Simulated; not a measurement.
# AgBr: under pressure, part 2 of 3

This session takes AgBr and sets out to find the equilibrium cell, relax to small forces and stress and follow cell and modes under pressure.

DFT PBE, scalar-relativistic, plane waves, PAW. Earlier steps stand in the parts before.

### 5 Changing settings: pseudopotentials.kind paw, pseudopotentials.source jth, dispersion d3bj, ecutwfc left out

Input file input.yaml:

```yaml
crystal:
  lattice:
    - [0.0, 2.9204467495, 2.9204467495]
    - [2.9204467495, 0.0, 2.9204467495]
    - [2.9204467495, 2.9204467495, 0.0]
  atoms:
    - { symbol: Ag, position: [0.5, 0.5, 0.5] }
    - { symbol: Br, position: [0.0, 0.0, 0.0] }
kpoints:
  mp_grid: { grid: [8, 8, 8] }
hamiltonian:
  xc: pbe
  pseudopotentials: { kind: paw, source: jth }
  dispersion: d3bj
scf:
  occupations: { method: fixed }
output:
  forces: true
  eigenvalues: true
  stress: true
```

The run is started by

```console
> dft run input.yaml --threads 1 --pin off --max-ram 1228MiB --backend cpu --events-out ev --progress --plain --runs-dir out
```

The log of the run, cut to the lines that bear on the results:

```text
Warning: <dir> the checks of this Ag dataset prove no rule for summing its radial tables, as where they were carried onto another mesh than they were made on, and Gregory's rule is taken, under which a leading mesh point left out moves its sums only by what lay on the interval it spanned. [...]
Warning: <dir> the checks of this Br dataset prove no rule for summing its radial tables, as where they were carried onto another mesh than they were made on, and Gregory's rule is taken, under which a leading mesh point left out moves its sums only by what lay on the interval it spanned. [...]
Warning: RAYON_NUM_THREADS=1 ignored (pool sized by the plan → 1); use --threads N
[...]
Pseudopotentials: kind: paw
[...]
SCF converged after 6 iterations
Free energy (F): -7616.710217 eV
[...]
E sigma→0 (E₀):  -7616.710217 eV
Fermi energy:    5.982131 eV
[...]
--- Forces (eV/Å), atoms counted from 1 ---
  atom   1  Ag     0.00000000    -0.00000000     0.00000000
  atom   2  Br    -0.00000000    -0.00000000    -0.00000000
[...]
--- Stress (GPa, compression-positive) ---
       -2.304601       0.000000       0.000000
       -0.000000      -2.304601      -0.000000
        0.000000      -0.000000      -2.304601
  P = ⅓ Tr σ = -2.3046 GPa (-23.046 kbar)
--- Band table (eV; the first three rows and the last of 29) ---
  k-point 0: bands = ["-8.7751", "3.3941", "3.3941", "3.3955", "3.3955", "3.3955", "4.2370", "4.2370", "4.2370", "6.6645", "15.9407", "15.9407", "15.9407"]
[...]
```

Run time: 10 s. Hardware: 1 thread of Intel Xeon Platinum 8259CL at 2.50GHz (Skylake/Cascade Lake), shared host; peak memory 0.64 GiB.

| run | ending | energy change | pressure (GPa) | gap (eV) | force (eV/Å) | cycles | time |
| --- | --- | --- | --- | --- | --- | --- | --- |
| step 4 | converged | - | 0.0 | 0.69 | 0.00 | 15 | 5.6 s |
| variant | converged | not comparable | -2.3 | 0.68 | 0.00 | 6 | 10 s |

Total energies don't compare across a change of potentials; the pressure goes from 0.0 to -2.3 GPa. The dispersion term and cutoff changed too.

### 6 The cell under 2 GPa

At a set pressure the run lowers the enthalpy E + PV, so the energy alone may rise along the way.

Input file input.yaml:

```yaml
crystal:
  lattice:
    - [0.0, 2.9204467495, 2.9204467495]
    - [2.9204467495, 0.0, 2.9204467495]
    - [2.9204467495, 2.9204467495, 0.0]
  atoms:
    - { symbol: Ag, position: [0.5, 0.5, 0.5] }
    - { symbol: Br, position: [0.0, 0.0, 0.0] }
basis:
  ecutwfc: 420
kpoints:
  mp_grid: { grid: [8, 8, 8] }
hamiltonian:
  xc: pbe
scf:
  occupations: { method: fixed }
output:
  forces: true
  stress: true
  eigenvalues: true
relax:
  adjacent_minimum: "off"
  f_tol: 0.001
  max_steps: 60
  cell: { stress_tol: 0.02, p_target: 2.0 }
```

The run is started by

```console
> dft run input.yaml --threads 1 --pin off --max-ram 1228MiB --backend cpu --events-out ev --progress --plain --runs-dir out
```

The log of the run:

```text
Warning: RAYON_NUM_THREADS=1 ignored (pool sized by the plan → 1); use --threads N
[... 9 set-up lines as earlier in the session ...]
Crystal: 2 atoms, lattice volume = 49.817 Å³
Basis set: ecut = 420 eV, 941 PW (Γ), exchange–correlation on 60×60×60 points (8 copies of the dense FFT grid, shifted against one another)
Bands: 17, of which v1, the nominal top of the filled ones, is band 13 counted from 1 (12 counted from 0)
[... 1 set-up line as earlier in the session ...]
Space group: Fm-3m (ITA 225), of the structure as read, at distance tolerance 3.7e-5 Å
k-points: 29 of 512
[... 8 set-up lines as earlier in the session ...]
SCF iter   1: F=—  HF=-10374.364630 eV  |F-HF|=—  |Δ(HF+E_count)|=         —  Δρ=3.07e-4  dr2=3.72e-5  ethr=1.77e-3  ⟨swp⟩=5.0  Hψ=2038  notcnv=0  defer=52
preconditioner: auto → none  [insulator: Δε(μ)=0.687 eV  Ē_g=10.369 eV  n_scr=14 (ndim 8)  ℏωp=22.3 eV  f_vac=0.028  ε∞_Penn≈5.6]
SCF iter   2: F=—  HF=-10374.366213 eV  |F-HF|=—  |Δ(HF+E_count)|=   1.58e-3  Δρ=2.47e-4  dr2=1.73e-5  ethr=1.43e-7  ⟨swp⟩=4.2  Hψ=1602  notcnv=0  defer=58
SCF iter   3: F=—  HF=-10374.366229 eV  |F-HF|=—  |Δ(HF+E_count)|=   1.57e-5  Δρ=9.52e-5  dr2=2.52e-6  ethr=6.67e-8  ⟨swp⟩=2.0  Hψ=838  notcnv=0  defer=58
SCF iter   4: F=—  HF=-10374.366236 eV  |F-HF|=—  |Δ(HF+E_count)|=   7.14e-6  Δρ=4.00e-5  dr2=4.18e-7  ethr=9.69e-9  ⟨swp⟩=2.0  Hψ=718  notcnv=0  defer=57
iter 5 did not close the SCF: its close was put off for the readings that it lacked (scf_convergence_deferred on its scf_iter line)
SCF iter   5: F=-10374.366238 eV  HF=-10374.366238 eV  |F-HF|=6.19e-8  |Δ(HF+E_count)|=   1.81e-6  Δρ=7.97e-6  dr2=1.75e-8  ethr=1.61e-9  ⟨swp⟩=2.0  Hψ=754  notcnv=0  defer=58
SCF iter   6: F=-10374.366238 eV  HF=-10374.366238 eV  |F-HF|=9.46e-11  |Δ(HF+E_count)|=   7.43e-8  Δρ=1.03e-6  dr2=5.96e-10  ethr=6.74e-11  ⟨swp⟩=6.2  Hψ=2396  notcnv=0
SCF 1 converged in 6 iterations: F = -10374.366238 eV  dr2 = 5.96e-10
relax step   1: F+E_penalty+E_count = -10374.36623782 eV  Δ(F+E_penalty+E_count) = +0.000e0 eV  max|allowed force component| = 8.365e-29 eV/Å  Δτ_max = 0.0000 Å  P = +0.001 GPa  Ω = 49.817 Å³  (6 SCF iters, dr2 threshold 1.00e-7 eV, accepted)
Crystal: 2 atoms, lattice volume = 47.174 Å³
[... 2 set-up lines as earlier in the session ...]
iter 1 solved again at ethr=3.66e-6 eV; its pass at ethr=3.10e-3 eV (dr2=9.52e-4 eV) is discarded
SCF iter   1: F=—  HF=-10374.348156 eV  |F-HF|=—  |Δ(HF+E_count)|=         —  Δρ=1.08e-3  dr2=9.53e-4  ethr=3.66e-6  ⟨swp⟩=3.0  Hψ=3003  notcnv=0  defer=55
preconditioner: auto → none  [insulator: Δε(μ)=0.670 eV  Ē_g=10.625 eV  n_scr=14 (ndim 8)  ℏωp=22.9 eV  f_vac=0.019  ε∞_Penn≈5.7]
SCF iter   2: F=—  HF=-10374.347895 eV  |F-HF|=—  |Δ(HF+E_count)|=   2.61e-4  Δρ=7.66e-4  dr2=1.69e-4  ethr=3.66e-6  ⟨swp⟩=2.3  Hψ=757  notcnv=0  defer=56
SCF iter   3: F=—  HF=-10374.347864 eV  |F-HF|=—  |Δ(HF+E_count)|=   3.15e-5  Δρ=2.05e-4  dr2=2.60e-5  ethr=6.51e-7  ⟨swp⟩=2.3  Hψ=847  notcnv=0  defer=22
SCF iter   4: F=—  HF=-10374.347862 eV  |F-HF|=—  |Δ(HF+E_count)|=   2.00e-6  Δρ=1.22e-4  dr2=5.83e-6  ethr=9.99e-8  ⟨swp⟩=2.3  Hψ=713  notcnv=0  defer=21
SCF iter   5: F=—  HF=-10374.347861 eV  |F-HF|=—  |Δ(HF+E_count)|=   2.05e-7  Δρ=2.82e-5  dr2=3.10e-7  ethr=2.24e-8  ⟨swp⟩=2.1  Hψ=872  notcnv=0  defer=36
SCF iter   6: F=-10374.347862 eV  HF=-10374.347862 eV  |F-HF|=2.48e-9  |Δ(HF+E_count)|=   1.40e-7  Δρ=2.82e-6  dr2=3.69e-9  ethr=7.69e-10  ⟨swp⟩=7.9  Hψ=2494  notcnv=0
SCF 2 converged in 6 iterations: F = -10374.347862 eV  dr2 = 3.69e-9
relax step   2: F+E_penalty+E_count = -10374.34786151 eV  Δ(F+E_penalty+E_count) = +1.838e-2 eV  max|allowed force component| = 4.049e-29 eV/Å  Δτ_max = 0.0000 Å  P = +2.441 GPa  Ω = 47.174 Å³  energy of the carried Pulay correction = +6.216e-4 eV  (6 SCF iters, dr2 threshold 2.00e-7 eV, accepted)
Crystal: 2 atoms, lattice volume = 47.631 Å³
iter 1 solved again at ethr=2.69e-7 eV; its pass at ethr=3.10e-3 eV (dr2=6.99e-5 eV) is discarded
SCF iter   1: F=—  HF=-10374.354021 eV  |F-HF|=—  |Δ(HF+E_count)|=         —  Δρ=1.81e-4  dr2=2.54e-5  ethr=2.69e-7  ⟨swp⟩=2.6  Hψ=2634  notcnv=0  defer=56
preconditioner: auto → none  [insulator: Δε(μ)=0.674 eV  Ē_g=10.572 eV  n_scr=14 (ndim 8)  ℏωp=22.8 eV  f_vac=0.024  ε∞_Penn≈5.7]
SCF iter   2: F=—  HF=-10374.354013 eV  |F-HF|=—  |Δ(HF+E_count)|=   8.26e-6  Δρ=1.22e-4  dr2=4.32e-6  ethr=9.77e-8  ⟨swp⟩=2.0  Hψ=687  notcnv=0  defer=56
SCF iter   3: F=—  HF=-10374.354012 eV  |F-HF|=—  |Δ(HF+E_count)|=   6.43e-7  Δρ=3.49e-5  dr2=7.90e-7  ethr=1.66e-8  ⟨swp⟩=2.4  Hψ=837  notcnv=0  defer=56
SCF iter   4: F=-10374.354012 eV  HF=-10374.354012 eV  |F-HF|=4.83e-9  |Δ(HF+E_count)|=   7.58e-8  Δρ=1.45e-5  dr2=6.60e-8  ethr=7.69e-10  ⟨swp⟩=8.4  Hψ=2701  notcnv=0
SCF 3 converged in 4 iterations: F = -10374.354012 eV  dr2 = 6.60e-8
relax step   3: F+E_penalty+E_count = -10374.35401207 eV  Δ(F+E_penalty+E_count) = -6.151e-3 eV  max|allowed force component| = 1.758e-28 eV/Å  Δτ_max = 0.0000 Å  P = +1.958 GPa  Ω = 47.631 Å³  energy of the carried Pulay correction = +5.101e-4 eV  (4 SCF iters, dr2 threshold 2.00e-7 eV, accepted)
Crystal: 2 atoms, lattice volume = 47.591 Å³
iter 1 solved again at ethr=2.71e-9 eV; its pass at ethr=3.10e-3 eV (dr2=7.06e-7 eV) is discarded
SCF iter   1: F=—  HF=-10374.353529 eV  |F-HF|=—  |Δ(HF+E_count)|=         —  Δρ=1.37e-5  dr2=1.73e-7  ethr=2.71e-9  ⟨swp⟩=2.4  Hψ=2511  notcnv=0
preconditioner: auto → none  [insulator: Δε(μ)=0.674 eV  Ē_g=10.577 eV  n_scr=14 (ndim 8)  ℏωp=22.8 eV  f_vac=0.022  ε∞_Penn≈5.7]
SCF iter   2: F=—  HF=-10374.353528 eV  |F-HF|=—  |Δ(HF+E_count)|=   1.20e-6  Δρ=1.02e-5  dr2=3.44e-8  ethr=6.65e-10  ⟨swp⟩=2.1  Hψ=731  notcnv=0
SCF iter   3: F=-10374.353528 eV  HF=-10374.353528 eV  |F-HF|=5.42e-10  |Δ(HF+E_count)|=   1.05e-8  Δρ=2.19e-6  dr2=1.62e-9  ethr=1.69e-11  ⟨swp⟩=4.8  Hψ=2681  notcnv=0
SCF 4 converged in 3 iterations: F = -10374.353528 eV  dr2 = 1.62e-9
relax step   4: F+E_penalty+E_count = -10374.35352812 eV  Δ(F+E_penalty+E_count) = +4.839e-4 eV  max|allowed force component| = 7.843e-29 eV/Å  Δτ_max = 0.0000 Å  P = +1.999 GPa  Ω = 47.591 Å³  energy of the carried Pulay correction = +5.198e-4 eV  (3 SCF iters, dr2 threshold 4.39e-9 eV, accepted)
[... 1 set-up line as earlier in the session ...]
iter 1 solved again at ethr=4.48e-8 eV; its pass at ethr=3.10e-3 eV (dr2=1.16e-5 eV) is discarded
SCF iter   1: F=—  HF=-10374.352957 eV  |F-HF|=—  |Δ(HF+E_count)|=         —  Δρ=9.25e-5  dr2=6.49e-7  ethr=4.48e-8  ⟨swp⟩=4.2  Hψ=3734  notcnv=0  defer=55
SCF iter   2: F=—  HF=-10374.352967 eV  |F-HF|=—  |Δ(HF+E_count)|=   1.03e-5  Δρ=4.35e-5  dr2=2.37e-7  ethr=2.50e-9  ⟨swp⟩=2.0  Hψ=867  notcnv=0  defer=51
SCF iter   3: F=—  HF=-10374.352968 eV  |F-HF|=—  |Δ(HF+E_count)|=   1.81e-7  Δρ=1.98e-5  dr2=3.97e-8  ethr=9.10e-10  ⟨swp⟩=2.1  Hψ=685  notcnv=0  defer=51
SCF iter   4: F=—  HF=-10374.352968 eV  |F-HF|=—  |Δ(HF+E_count)|=   4.57e-8  Δρ=2.86e-6  dr2=2.04e-9  ethr=1.53e-10  ⟨swp⟩=2.0  Hψ=868  notcnv=0  defer=51
SCF iter   5: F=—  HF=-10374.352968 eV  |F-HF|=—  |Δ(HF+E_count)|=  6.60e-10  Δρ=9.47e-7  dr2=9.17e-11  ethr=7.84e-12  ⟨swp⟩=2.2  Hψ=723  notcnv=0  defer=51
SCF iter   6: F=-10374.352968 eV  HF=-10374.352968 eV  |F-HF|=5.46e-12  |Δ(HF+E_count)|=  2.16e-10  Δρ=5.99e-8  dr2=5.06e-13  ethr=1.00e-12  ⟨swp⟩=7.5  Hψ=3049  notcnv=0
SCF 5 converged in 6 iterations: F = -10374.352968 eV  dr2 = 5.06e-13
relax step   5: F+E_penalty+E_count = -10374.35296757 eV  Δ(F+E_penalty+E_count) = +5.606e-4 eV  max|allowed force component| = 1.947e-28 eV/Å  Δτ_max = 0.0000 Å  P = +2.003 GPa  Ω = 47.591 Å³  stress off target by 3.49e-3 GPa  SCF on the basis re-selected at this cell (its energy is not comparable with the rows above)  (6 SCF iters)
basis re-selected at this cell: Δ(F+E_penalty+E_count) = +5.606e-4 eV, ΔP = +0.005 GPa vs the last step (what re-selecting the basis moved, of the pressure what is left beyond the Pulay correction that the steps carried, after the strain that the cell walked since its last selection, with what the two solves' SCF thresholds leave and, on support functions, any second-order correction that the steps lacked; it is no measure of the basis error at this ecutwfc). This SCF's stress stands 3.49e-3 GPa from its target on what of the cell is left free (relax.cell.stress_tol is 2.00e-2 GPa) and its largest allowed force component is 1.95e-28 eV/Å (relax.f_tol is 1.00e-3 eV/Å): within both
SCF converged after 6 iterations
Free energy (F): -10374.352968 eV
Harris-Foulkes:  -10374.352968 eV  (|F-HF|=5.46e-12)
Internal energy: -10374.352968 eV  (E = F + TS)
E sigma→0 (E₀):  -10374.352968 eV
Fermi energy:    8.100085 eV
--- Per-component energies (eV) ---
  E_band       = -363.736517
  E_kinetic    = 661.587084
  E_local      = -3334.504742  (includes V_loc(G=0)·N_el)
  E_nonlocal   = 153.895654
  E_hartree    = 1459.748371
  E_xc         = -447.485099
  E_vxc        = -335.979835  (∫ρ·V_xc dr)
  E_paw        = -6152.078928  (= ΣΔE_a)
  E_vpaw       = -428.231716  (= ΣTr[D̂ρ^β])
  E_aug_tail   = 0.000317  (compensation charges beyond the density's cutoff)
  E_ewald      = -2715.515624
  E_smearing   = -0.000000  (= −TS)
  E_closure    = 0.000000  (closes the sum)
  Σ components = -10374.352968   (vs F -10374.352968, Δ=0.00e0)
--- Forces (eV/Å), atoms counted from 1 ---
  atom   1  Ag     0.00000000    -0.00000000     0.00000000
  atom   2  Br    -0.00000000     0.00000000    -0.00000000
  max |Σ_I F_I| component: 3.85e-28 eV/Å
--- Stress (GPa, compression-positive) ---
        2.003492      -0.000000      -0.000000
       -0.000000       2.003492       0.000000
       -0.000000       0.000000       2.003492
  P = ⅓ Tr σ = 2.0035 GPa (20.035 kbar)
--- Band table (eV; the first three rows and the last of 29) ---
  k-point 0: bands = ["-81.9743", "-45.5050", "-45.5050", "-45.5050", "-6.9421", "5.3292", "5.3292", "5.3296", "5.3296", "5.3296", "6.1883", "6.1883", "6.1883", "8.7737", "18.0251", "18.0251", "18.0251"]
  k-point 1: bands = ["-81.9743", "-45.5052", "-45.5050", "-45.5050", "-6.8823", "4.9342", "4.9342", "4.9807", "5.3719", "5.3719", "5.8423", "6.6515", "6.6515", "9.6169", "16.6839", "17.6527", "17.6527"]
  k-point 2: bands = ["-81.9743", "-45.5058", "-45.5051", "-45.5051", "-6.7315", "3.9870", "4.4236", "4.4236", "5.4766", "5.4766", "5.8094", "7.3400", "7.3400", "10.9711", "15.2583", "16.3386", "16.3386"]
  k-point 28: bands = ["-81.9742", "-45.5060", "-45.5060", "-45.5056", "-6.4404", "3.9342", "4.1906", "4.1906", "5.7343", "5.7438", "5.8320", "5.8320", "6.5865", "11.8779", "15.2445", "15.7750", "15.7750"]
--- Relaxed structure (4 steps of the walk, 4 accepted, 1 SCFs on fresh bases) ---
  F+E_penalty+E_count = -10374.35296757 eV   max|allowed force component| = 1.947e-28 eV/Å   (the final SCF, on the basis selected at the relaxed cell)
  cell:  # Å, volume = 47.5910 Å³
    - [-1.6368882655677086e-33, 2.8762833348574546, 2.8762833348574546]
    - [2.8762833348574546, 1.2005970352510236e-33, 2.8762833348574546]
    - [2.8762833348574546, 2.8762833348574546, -2.8661467685037623e-35]
  atoms:
    - { symbol: Ag, position: [0.49999999999999994, 0.49999999999999994, 0.49999999999999994] }
    - { symbol: Br, position: [5.6672700714040615e-36, -6.182476441458094e-36, -5.839005528298662e-36] }
```

It took 9.2 s on 1 thread of Intel Xeon Platinum 8259CL at 2.50GHz (Skylake/Cascade Lake), shared host; peak memory 0.39 GiB.

The steps of the relaxation:

| step | energy from step 1 (eV/cell) | largest force component (eV/Å) | pressure (GPa) | volume (Å³) |
| --- | --- | --- | --- | --- |
| 1 | 0.0000 | 0.0000 | 0.00 | 49.82 |
| 2 | 0.0184 | 0.0000 | 2.44 | 47.17 |
| 3 | 0.0122 | 0.0000 | 1.96 | 47.63 |
| 4 | 0.0127 | 0.0000 | 2.00 | 47.59 |
| 5 | 0.0133 | 0.0000 | 2.00 | 47.59 |

Step 1 is the start. Step 5 repeats the geometry before it on a plane-wave basis chosen anew for that cell, so its energy need not be comparable with the rows above.

Lengths and angles in the start's conventional setting:

«Before» is this run's own start.

|  | before | after | change |
| --- | --- | --- | --- |
| a (Å) | 5.841 | 5.753 | -1.5 % |
| b (Å) | 5.841 | 5.753 | -1.5 % |
| c (Å) | 5.841 | 5.753 | -1.5 % |
| volume (Å³/atom) | 24.91 | 23.80 | -4.5 % |
| shortest distance (Å) | 2.920 | 2.876 | -1.5 % |
| space group (0.01 Å) | Fm-3m | Fm-3m | same |

The run keeps the 48 symmetry operations of the start, so it could not have lowered the symmetry.

### 7 Changing settings: xc lda, ecutwfc left out

Changes to input.yaml since step 6:

```diff
@@ -8,4 +8,2 @@
     - { symbol: Br, position: [0.0, 0.0, 0.0] }
-basis:
-  ecutwfc: 420
 kpoints:
@@ -13,3 +11,3 @@
 hamiltonian:
-  xc: pbe
+  xc: lda
 scf:
@@ -18,4 +16,4 @@
   forces: true
+  eigenvalues: true
   stress: true
-  eigenvalues: true
 relax:
```

The run is started by

```console
> dft run input.yaml --threads 1 --pin off --max-ram 1228MiB --backend cpu --events-out ev --progress --plain --runs-dir out
```

The log of the run, cut to the lines that bear on the results:

```text
Warning: RAYON_NUM_THREADS=1 ignored (pool sized by the plan → 1); use --threads N
[...]
[... 3 set-up lines as earlier in the session ...]
Functional definition: SPW92
[...]
Crystal: 2 atoms, lattice volume = 49.817 Å³
Basis set: ecut = 420 eV, 941 PW (Γ)
[...]
  F+E_penalty+E_count = -10152.46381778 eV   max|allowed force component| = 3.313e-29 eV/Å   (the final SCF, on the basis selected at the relaxed cell)
  cell:  # Å, volume = 42.2724 Å³
    - [4.649526960517464e-34, 2.7648763655930995, 2.7648763655930995]
    - [2.7648763655930995, 9.808591182823773e-34, 2.7648763655930995]
    - [2.7648763655930995, 2.7648763655930995, -1.4649194594574827e-34]
  atoms:
    - { symbol: Ag, position: [0.5, 0.5, 0.5] }
    - { symbol: Br, position: [-2.0608254805903658e-36, -1.0991069230102902e-35, -7.55636009575084e-36] }
```

It took 8.2 s on 1 thread of Intel Xeon Platinum 8259CL at 2.50GHz (Skylake/Cascade Lake), shared host; peak memory 0.38 GiB.

| run | ending | energy change | pressure (GPa) | gap (eV) | force (eV/Å) | cycles | time |
| --- | --- | --- | --- | --- | --- | --- | --- |
| step 6 | converged | - | 2.0 | 0.67 | 0.00 | 25 | 9.2 s |
| variant | converged | not comparable | 2.0 | 0.39 | 0.00 | 25 | 8.2 s |

After a change of functional the difference of the totals has no physical meaning; the gap on the mesh goes from 0.67 to 0.39 eV and the final volume goes from 47.59 to 42.27 Å³.

(Continued in part 3 of 3.)
